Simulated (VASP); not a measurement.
# TiTe (P6_3/mmc) in VASP: settings compared, part 3 of 14

VASP 6.6.1. Earlier steps stand in the parts before.

## (24) Equation of state, PBEsol, 19.85 Å³/atom

The input, INCAR:

```
PREC = Accurate
ENCUT = 300
EDIFF = 1E-6
ISMEAR = 0
SIGMA = 0.05
LREAL = F
LASPH = T
NELM = 100
ALGO = Normal
ISIF = 2
LWAVE = F
LCHARG = F
GGA = PS
ADDGRID = F
```

The input, KPOINTS:

```
Automatic mesh
0
Gamma
  5 5 3
```

The input, POSCAR:

```
TiTe
1.0
    3.8031892657      0.0000000000      0.0000000000
   -1.9015946329      3.2936585195      0.0000000000
    0.0000000000      0.0000000000      6.3383188101
Te Ti
2 2
Direct
    0.6666666667      0.3333333333      0.7500000000
    0.3333333333      0.6666666667      0.2500000000
    0.0000000000      0.0000000000      0.5000000000
    0.0000000000      0.0000000000      0.0000000000
```

Potentials or basis: VASP PAW PBE potentials, release 64 (Te, Ti_sv).

Command:

```
> cat potpaw_PBE.64/Te/POTCAR potpaw_PBE.64/Ti_sv/POTCAR > POTCAR
> mpirun -np 1 vasp_std > vasp.out
```

It took 5.4 s on 1 thread of Intel Xeon 6975P-C (Granite Rapids), shared host; peak memory 0.14 GiB.

These settings aren't checked as converged: the numbers below hold their error.

Results:

| Quantity | Value |
| --- | --- |
| Free energy | -26.1483 eV |
| Band gap on the k mesh | none (metal or under the smearing width) |

Caveat: the k mesh is coarse (spacing up to 0.38 Å⁻¹), so the values aren't converged; the cutoff is under 1.25 times the usual one of these potentials, so pressure, stress and relaxed cells hold a basis-set (Pulay) error; the PAW data sets were made with another functional, which shifts forces and pressure a little.

## (25) Equation of state, PBEsol, 21.08 Å³/atom

INCAR is that of step 24.

KPOINTS is that of step 24.

The input, POSCAR:

```
TiTe
1.0
    3.8800420780      0.0000000000      0.0000000000
   -1.9400210390      3.3602150073      0.0000000000
    0.0000000000      0.0000000000      6.4664001628
Te Ti
2 2
Direct
    0.6666666667      0.3333333333      0.7500000000
    0.3333333333      0.6666666667      0.2500000000
    0.0000000000      0.0000000000      0.5000000000
    0.0000000000      0.0000000000      0.0000000000
```

Command:

```
> cat potpaw_PBE.64/Te/POTCAR potpaw_PBE.64/Ti_sv/POTCAR > POTCAR
> mpirun -np 1 vasp_std > vasp.out
```

Wall time 5.4 s (1 thread of Intel Xeon 6975P-C (Granite Rapids), shared host); peak memory 0.15 GiB.

The run converged, but some of its settings lie outside the range that counts as converged, so its numbers aren't taken as properties of the crystal.

What came out:

| Property | Result |
| --- | --- |
| Free energy | -26.2650 eV |
| Band gap on the k mesh | none (metal or under the smearing width) |

Caveat: the k mesh is coarse (spacing up to 0.37 Å⁻¹), so the values aren't converged; the cutoff is under 1.25 times the usual one of these potentials, so pressure, stress and relaxed cells hold a basis-set (Pulay) error; the PAW data sets were made with another functional, which shifts forces and pressure a little.

## (26) Equation of state, PBEsol, 19.85 Å³/atom

Edit INCAR of step 25 so:

```diff
@@ -1,3 +1,3 @@
 PREC = Accurate
-ENCUT = 300
+ENCUT = 550
 EDIFF = 1E-6
```

The input, KPOINTS:

```
Automatic mesh
0
Gamma
  4 4 2
```

The input, POSCAR:

```
TiTe
1.0
    3.8031892657      0.0000000000      0.0000000000
   -1.9015946329      3.2936585195      0.0000000000
    0.0000000000      0.0000000000      6.3383188101
Te Ti
2 2
Direct
    0.6666666667      0.3333333333      0.7500000000
    0.3333333333      0.6666666667      0.2500000000
    0.0000000000      0.0000000000      0.5000000000
    0.0000000000      0.0000000000      0.0000000000
```

Command:

```
> cat potpaw_PBE.64/Te/POTCAR potpaw_PBE.64/Ti_sv/POTCAR > POTCAR
> mpirun -np 1 vasp_std > vasp.out
```

Wall time 9.3 s (1 thread of Intel Xeon 6975P-C (Granite Rapids), shared host); peak memory 0.2 GiB.

These settings aren't checked as converged: the numbers below hold their error.

What came out:

```yaml
Free_energy: -26.1161 eV
Pressure: 7.4 GPa
Band_gap_on_the_k_mesh: none (metal or under the smearing width)
```

Caveat: the k mesh is coarse (spacing up to 0.50 Å⁻¹), so the values aren't converged; the PAW data sets were made with another functional, which shifts forces and pressure a little.

## (27) Equation of state, PBEsol, 21.08 Å³/atom

INCAR is that of step 26.

KPOINTS is that of step 26.

The input, POSCAR:

```
TiTe
1.0
    3.8800420780      0.0000000000      0.0000000000
   -1.9400210390      3.3602150073      0.0000000000
    0.0000000000      0.0000000000      6.4664001628
Te Ti
2 2
Direct
    0.6666666667      0.3333333333      0.7500000000
    0.3333333333      0.6666666667      0.2500000000
    0.0000000000      0.0000000000      0.5000000000
    0.0000000000      0.0000000000      0.0000000000
```

Potentials or basis: VASP PAW PBE potentials, release 64 (Te, Ti_sv).

Command:

```
> cat potpaw_PBE.64/Te/POTCAR potpaw_PBE.64/Ti_sv/POTCAR > POTCAR
> mpirun -np 1 vasp_std > vasp.out
```

It took 11 s on 1 thread of Intel Xeon 6975P-C (Granite Rapids), shared host; peak memory 0.2 GiB.

The run converged, but some of its settings lie outside the range that counts as converged, so its numbers aren't taken as properties of the crystal.

Results:

* Free energy: -26.2332 eV
* Pressure: 0.6 GPa
* Band gap on the k mesh: none (metal or under the smearing width)

Caveat: the k mesh is coarse (spacing up to 0.49 Å⁻¹), so the values aren't converged; the PAW data sets were made with another functional, which shifts forces and pressure a little.

## (28) Equation of state, PBEsol, 19.85 Å³/atom

Edit INCAR of step 27 so:

```diff
@@ -1,3 +1,3 @@
 PREC = Accurate
-ENCUT = 550
+ENCUT = 350
 EDIFF = 1E-6
```

The input, KPOINTS:

```
Automatic mesh
0
Gamma
  5 5 3
```

The input, POSCAR:

```
TiTe
1.0
    3.8031892657      0.0000000000      0.0000000000
   -1.9015946329      3.2936585195      0.0000000000
    0.0000000000      0.0000000000      6.3383188101
Te Ti
2 2
Direct
    0.6666666667      0.3333333333      0.7500000000
    0.3333333333      0.6666666667      0.2500000000
    0.0000000000      0.0000000000      0.5000000000
    0.0000000000      0.0000000000      0.0000000000
```

Command:

```
> cat potpaw_PBE.64/Te/POTCAR potpaw_PBE.64/Ti_sv/POTCAR > POTCAR
> mpirun -np 1 vasp_std > vasp.out
```

Wall time 5.7 s (1 thread of Intel Xeon 6975P-C (Granite Rapids), shared host); peak memory 0.15 GiB.

These settings aren't checked as converged: the numbers below hold their error.

What came out:

```
Free energy            : -26.1450 eV
Pressure               : 6.9 GPa
Band gap on the k mesh : none (metal or under the smearing width)
```

Caveat: the k mesh is coarse (spacing up to 0.38 Å⁻¹), so the values aren't converged; the PAW data sets were made with another functional, which shifts forces and pressure a little.

## (29) Equation of state, PBEsol, 21.08 Å³/atom

INCAR is that of step 28.

KPOINTS is that of step 28.

The input, POSCAR:

```
TiTe
1.0
    3.8800420780      0.0000000000      0.0000000000
   -1.9400210390      3.3602150073      0.0000000000
    0.0000000000      0.0000000000      6.4664001628
Te Ti
2 2
Direct
    0.6666666667      0.3333333333      0.7500000000
    0.3333333333      0.6666666667      0.2500000000
    0.0000000000      0.0000000000      0.5000000000
    0.0000000000      0.0000000000      0.0000000000
```

Command:

```
> cat potpaw_PBE.64/Te/POTCAR potpaw_PBE.64/Ti_sv/POTCAR > POTCAR
> mpirun -np 1 vasp_std > vasp.out
```

It took 5.8 s on 1 thread of Intel Xeon 6975P-C (Granite Rapids), shared host; peak memory 0.15 GiB.

These settings aren't checked as converged: the numbers below hold their error.

Results:

```
Free energy            : -26.2600 eV
Pressure               : 0.2 GPa
Band gap on the k mesh : none (metal or under the smearing width)
```

Caveat: the k mesh is coarse (spacing up to 0.37 Å⁻¹), so the values aren't converged; the PAW data sets were made with another functional, which shifts forces and pressure a little.

## (30) Equation of state, PBEsol, 19.85 Å³/atom

Edit INCAR of step 29 so:

```diff
@@ -1,3 +1,3 @@
 PREC = Accurate
-ENCUT = 350
+ENCUT = 300
 EDIFF = 1E-6
```

The input, KPOINTS:

```
Automatic mesh
0
Gamma
  6 6 3
```

The input, POSCAR:

```
TiTe
1.0
    3.8031892657      0.0000000000      0.0000000000
   -1.9015946329      3.2936585195      0.0000000000
    0.0000000000      0.0000000000      6.3383188101
Te Ti
2 2
Direct
    0.6666666667      0.3333333333      0.7500000000
    0.3333333333      0.6666666667      0.2500000000
    0.0000000000      0.0000000000      0.5000000000
    0.0000000000      0.0000000000      0.0000000000
```

Potentials or basis: VASP PAW PBE potentials, release 64 (Te, Ti_sv).

Command:

```
> cat potpaw_PBE.64/Te/POTCAR potpaw_PBE.64/Ti_sv/POTCAR > POTCAR
> mpirun -np 1 vasp_std > vasp.out
```

Wall time 6.4 s (1 thread of Intel Xeon 6975P-C (Granite Rapids), shared host); peak memory 0.15 GiB.

The run converged, but some of its settings lie outside the range that counts as converged, so its numbers aren't taken as properties of the crystal.

What came out:

```yaml
Free_energy: -26.1590 eV
Band_gap_on_the_k_mesh: none (metal or under the smearing width)
```

Caveat: the cutoff is under 1.25 times the usual one of these potentials, so pressure, stress and relaxed cells hold a basis-set (Pulay) error; the PAW data sets were made with another functional, which shifts forces and pressure a little.

## (31) Equation of state, PBEsol, 21.08 Å³/atom

INCAR is that of step 30.

KPOINTS is that of step 30.

The input, POSCAR:

```
TiTe
1.0
    3.8800420780      0.0000000000      0.0000000000
   -1.9400210390      3.3602150073      0.0000000000
    0.0000000000      0.0000000000      6.4664001628
Te Ti
2 2
Direct
    0.6666666667      0.3333333333      0.7500000000
    0.3333333333      0.6666666667      0.2500000000
    0.0000000000      0.0000000000      0.5000000000
    0.0000000000      0.0000000000      0.0000000000
```

Command:

```
> cat potpaw_PBE.64/Te/POTCAR potpaw_PBE.64/Ti_sv/POTCAR > POTCAR
> mpirun -np 1 vasp_std > vasp.out
```

It took 6.7 s on 1 thread of Intel Xeon 6975P-C (Granite Rapids), shared host; peak memory 0.15 GiB.

The run converged, but some of its settings lie outside the range that counts as converged, so its numbers aren't taken as properties of the crystal.

What came out:

```yaml
Free_energy: -26.2704 eV
Band_gap_on_the_k_mesh: none (metal or under the smearing width)
```

Caveat: the cutoff is under 1.25 times the usual one of these potentials, so pressure, stress and relaxed cells hold a basis-set (Pulay) error; the PAW data sets were made with another functional, which shifts forces and pressure a little.

## (32) Equation of state, PBEsol, 19.85 Å³/atom

Edit INCAR of step 31 so:

```diff
@@ -1,3 +1,3 @@
 PREC = Accurate
-ENCUT = 300
+ENCUT = 700
 EDIFF = 1E-6
```

The input, KPOINTS:

```
Automatic mesh
0
Gamma
  4 4 2
```

The input, POSCAR:

```
TiTe
1.0
    3.8031892657      0.0000000000      0.0000000000
   -1.9015946329      3.2936585195      0.0000000000
    0.0000000000      0.0000000000      6.3383188101
Te Ti
2 2
Direct
    0.6666666667      0.3333333333      0.7500000000
    0.3333333333      0.6666666667      0.2500000000
    0.0000000000      0.0000000000      0.5000000000
    0.0000000000      0.0000000000      0.0000000000
```

Command:

```
> cat potpaw_PBE.64/Te/POTCAR potpaw_PBE.64/Ti_sv/POTCAR > POTCAR
> mpirun -np 1 vasp_std > vasp.out
```

Wall time 12 s (1 thread of Intel Xeon 6975P-C (Granite Rapids), shared host); peak memory 0.24 GiB.

These settings aren't checked as converged: the numbers below hold their error.

Results:

```yaml
Free_energy: -26.1173 eV
Pressure: 7.4 GPa
Band_gap_on_the_k_mesh: none (metal or under the smearing width)
```

Caveat: the k mesh is coarse (spacing up to 0.50 Å⁻¹), so the values aren't converged; the PAW data sets were made with another functional, which shifts forces and pressure a little.

## (33) Equation of state, PBEsol, 21.08 Å³/atom

INCAR is that of step 32.

KPOINTS is that of step 32.

The input, POSCAR:

```
TiTe
1.0
    3.8800420780      0.0000000000      0.0000000000
   -1.9400210390      3.3602150073      0.0000000000
    0.0000000000      0.0000000000      6.4664001628
Te Ti
2 2
Direct
    0.6666666667      0.3333333333      0.7500000000
    0.3333333333      0.6666666667      0.2500000000
    0.0000000000      0.0000000000      0.5000000000
    0.0000000000      0.0000000000      0.0000000000
```

Potentials or basis: VASP PAW PBE potentials, release 64 (Te, Ti_sv).

Command:

```
> cat potpaw_PBE.64/Te/POTCAR potpaw_PBE.64/Ti_sv/POTCAR > POTCAR
> mpirun -np 1 vasp_std > vasp.out
```

Wall time 12 s (1 thread of Intel Xeon 6975P-C (Granite Rapids), shared host); peak memory 0.24 GiB.

The run converged, but some of its settings lie outside the range that counts as converged, so its numbers aren't taken as properties of the crystal.

Results:

| Quantity | Value |
| --- | --- |
| Free energy | -26.2344 eV |
| Pressure | 0.6 GPa |
| Band gap on the k mesh | none (metal or under the smearing width) |

Caveat: the k mesh is coarse (spacing up to 0.49 Å⁻¹), so the values aren't converged; the PAW data sets were made with another functional, which shifts forces and pressure a little.

## (34) Equation of state, PBEsol, 19.85 Å³/atom

Edit INCAR of step 33 so:

```diff
@@ -1,3 +1,3 @@
 PREC = Accurate
-ENCUT = 700
+ENCUT = 400
 EDIFF = 1E-6
```

The input, KPOINTS:

```
Automatic mesh
0
Gamma
  5 5 3
```

The input, POSCAR:

```
TiTe
1.0
    3.8031892657      0.0000000000      0.0000000000
   -1.9015946329      3.2936585195      0.0000000000
    0.0000000000      0.0000000000      6.3383188101
Te Ti
2 2
Direct
    0.6666666667      0.3333333333      0.7500000000
    0.3333333333      0.6666666667      0.2500000000
    0.0000000000      0.0000000000      0.5000000000
    0.0000000000      0.0000000000      0.0000000000
```

Command:

```
> cat potpaw_PBE.64/Te/POTCAR potpaw_PBE.64/Ti_sv/POTCAR > POTCAR
> mpirun -np 1 vasp_std > vasp.out
```

It took 8 s on 1 thread of Intel Xeon 6975P-C (Granite Rapids), shared host; peak memory 0.17 GiB.

These settings aren't checked as converged: the numbers below hold their error.

Results:

```
Free energy            : -26.1472 eV
Pressure               : 7.0 GPa
Band gap on the k mesh : none (metal or under the smearing width)
```

Caveat: the k mesh is coarse (spacing up to 0.38 Å⁻¹), so the values aren't converged; the PAW data sets were made with another functional, which shifts forces and pressure a little.

## (35) Equation of state, PBEsol, 21.08 Å³/atom

INCAR is that of step 34.

KPOINTS is that of step 34.

The input, POSCAR:

```
TiTe
1.0
    3.8800420780      0.0000000000      0.0000000000
   -1.9400210390      3.3602150073      0.0000000000
    0.0000000000      0.0000000000      6.4664001628
Te Ti
2 2
Direct
    0.6666666667      0.3333333333      0.7500000000
    0.3333333333      0.6666666667      0.2500000000
    0.0000000000      0.0000000000      0.5000000000
    0.0000000000      0.0000000000      0.0000000000
```

Command:

```
> cat potpaw_PBE.64/Te/POTCAR potpaw_PBE.64/Ti_sv/POTCAR > POTCAR
> mpirun -np 1 vasp_std > vasp.out
```

It took 8 s on 1 thread of Intel Xeon 6975P-C (Granite Rapids), shared host; peak memory 0.17 GiB.

These settings aren't checked as converged: the numbers below hold their error.

Results:

```yaml
Free_energy: -26.2603 eV
Pressure: 0.2 GPa
Band_gap_on_the_k_mesh: none (metal or under the smearing width)
```

Caveat: the k mesh is coarse (spacing up to 0.37 Å⁻¹), so the values aren't converged; the PAW data sets were made with another functional, which shifts forces and pressure a little.

## (36) Equation of state, PBEsol, 19.85 Å³/atom

Edit INCAR of step 35 so:

```diff
@@ -1,3 +1,3 @@
 PREC = Accurate
-ENCUT = 400
+ENCUT = 350
 EDIFF = 1E-6
```

The input, KPOINTS:

```
Automatic mesh
0
Gamma
  6 6 3
```

The input, POSCAR:

```
TiTe
1.0
    3.8031892657      0.0000000000      0.0000000000
   -1.9015946329      3.2936585195      0.0000000000
    0.0000000000      0.0000000000      6.3383188101
Te Ti
2 2
Direct
    0.6666666667      0.3333333333      0.7500000000
    0.3333333333      0.6666666667      0.2500000000
    0.0000000000      0.0000000000      0.5000000000
    0.0000000000      0.0000000000      0.0000000000
```

Potentials or basis: VASP PAW PBE potentials, release 64 (Te, Ti_sv).

Command:

```
> cat potpaw_PBE.64/Te/POTCAR potpaw_PBE.64/Ti_sv/POTCAR > POTCAR
> mpirun -np 1 vasp_std > vasp.out
```

Run time: 7 s. Hardware: 1 thread of Intel Xeon 6975P-C (Granite Rapids), shared host; peak memory 0.15 GiB.

These settings aren't checked as converged: the numbers below hold their error.

What came out:

```
Free energy            : -26.1556 eV
Pressure               : 6.8 GPa
Band gap on the k mesh : none (metal or under the smearing width)
```

Caveat: the PAW data sets were made with another functional, which shifts forces and pressure a little.

## (37) Equation of state, PBEsol, 21.08 Å³/atom

INCAR is that of step 36.

KPOINTS is that of step 36.

The input, POSCAR:

```
TiTe
1.0
    3.8800420780      0.0000000000      0.0000000000
   -1.9400210390      3.3602150073      0.0000000000
    0.0000000000      0.0000000000      6.4664001628
Te Ti
2 2
Direct
    0.6666666667      0.3333333333      0.7500000000
    0.3333333333      0.6666666667      0.2500000000
    0.0000000000      0.0000000000      0.5000000000
    0.0000000000      0.0000000000      0.0000000000
```

Command:

```
> cat potpaw_PBE.64/Te/POTCAR potpaw_PBE.64/Ti_sv/POTCAR > POTCAR
> mpirun -np 1 vasp_std > vasp.out
```

It took 7.1 s on 1 thread of Intel Xeon 6975P-C (Granite Rapids), shared host; peak memory 0.16 GiB.

The run converged, but some of its settings lie outside the range that counts as converged, so its numbers aren't taken as properties of the crystal.

What came out:

```yaml
Free_energy: -26.2659 eV
Pressure: 0.1 GPa
Band_gap_on_the_k_mesh: none (metal or under the smearing width)
```

Caveat: the PAW data sets were made with another functional, which shifts forces and pressure a little.

## (38) Equation of state, PBEsol, 19.85 Å³/atom

Edit INCAR of step 37 so:

```diff
@@ -1,3 +1,3 @@
 PREC = Accurate
-ENCUT = 350
+ENCUT = 450
 EDIFF = 1E-6
```

The input, KPOINTS:

```
Automatic mesh
0
Gamma
  5 5 3
```

The input, POSCAR:

```
TiTe
1.0
    3.8031892657      0.0000000000      0.0000000000
   -1.9015946329      3.2936585195      0.0000000000
    0.0000000000      0.0000000000      6.3383188101
Te Ti
2 2
Direct
    0.6666666667      0.3333333333      0.7500000000
    0.3333333333      0.6666666667      0.2500000000
    0.0000000000      0.0000000000      0.5000000000
    0.0000000000      0.0000000000      0.0000000000
```

Command:

```
> cat potpaw_PBE.64/Te/POTCAR potpaw_PBE.64/Ti_sv/POTCAR > POTCAR
> mpirun -np 1 vasp_std > vasp.out
```

Run time: 8.7 s. Hardware: 1 thread of Intel Xeon 6975P-C (Granite Rapids), shared host; peak memory 0.18 GiB.

The run converged, but some of its settings lie outside the range that counts as converged, so its numbers aren't taken as properties of the crystal.

What came out:

```
Free energy            : -26.1497 eV
Pressure               : 7.1 GPa
Band gap on the k mesh : none (metal or under the smearing width)
```

Caveat: the k mesh is coarse (spacing up to 0.38 Å⁻¹), so the values aren't converged; the PAW data sets were made with another functional, which shifts forces and pressure a little.

## (39) Equation of state, PBEsol, 21.08 Å³/atom

INCAR is that of step 38.

KPOINTS is that of step 38.

The input, POSCAR:

```
TiTe
1.0
    3.8800420780      0.0000000000      0.0000000000
   -1.9400210390      3.3602150073      0.0000000000
    0.0000000000      0.0000000000      6.4664001628
Te Ti
2 2
Direct
    0.6666666667      0.3333333333      0.7500000000
    0.3333333333      0.6666666667      0.2500000000
    0.0000000000      0.0000000000      0.5000000000
    0.0000000000      0.0000000000      0.0000000000
```

Potentials or basis: VASP PAW PBE potentials, release 64 (Te, Ti_sv).

Command:

```
> cat potpaw_PBE.64/Te/POTCAR potpaw_PBE.64/Ti_sv/POTCAR > POTCAR
> mpirun -np 1 vasp_std > vasp.out
```

It took 9.1 s on 1 thread of Intel Xeon 6975P-C (Granite Rapids), shared host; peak memory 0.18 GiB.

The run converged, but some of its settings lie outside the range that counts as converged, so its numbers aren't taken as properties of the crystal.

Results:

| Property | Result |
| --- | --- |
| Free energy | -26.2615 eV |
| Pressure | 0.3 GPa |
| Band gap on the k mesh | none (metal or under the smearing width) |

Caveat: the k mesh is coarse (spacing up to 0.37 Å⁻¹), so the values aren't converged; the PAW data sets were made with another functional, which shifts forces and pressure a little.

## (40) Equation of state, PBEsol, 19.85 Å³/atom

Edit INCAR of step 39 so:

```diff
@@ -4,3 +4,3 @@
 ISMEAR = 0
-SIGMA = 0.05
+SIGMA = 0.5
 LREAL = F
```

KPOINTS is that of step 39.

The input, POSCAR:

```
TiTe
1.0
    3.8031892657      0.0000000000      0.0000000000
   -1.9015946329      3.2936585195      0.0000000000
    0.0000000000      0.0000000000      6.3383188101
Te Ti
2 2
Direct
    0.6666666667      0.3333333333      0.7500000000
    0.3333333333      0.6666666667      0.2500000000
    0.0000000000      0.0000000000      0.5000000000
    0.0000000000      0.0000000000      0.0000000000
```

Command:

```
> cat potpaw_PBE.64/Te/POTCAR potpaw_PBE.64/Ti_sv/POTCAR > POTCAR
> mpirun -np 1 vasp_std > vasp.out
```

Run time: 9.8 s. Hardware: 1 thread of Intel Xeon 6975P-C (Granite Rapids), shared host; peak memory 0.18 GiB.

The run converged, but some of its settings lie outside the range that counts as converged, so its numbers aren't taken as properties of the crystal.

Results:

```yaml
Free_energy: -26.3785 eV
Pressure: 8.0 GPa
Band_gap_on_the_k_mesh: none (metal or under the smearing width)
```

Caveat: the k mesh is coarse (spacing up to 0.38 Å⁻¹), so the values aren't converged; the PAW data sets were made with another functional, which shifts forces and pressure a little.

(Continued in part 4 of 14.)
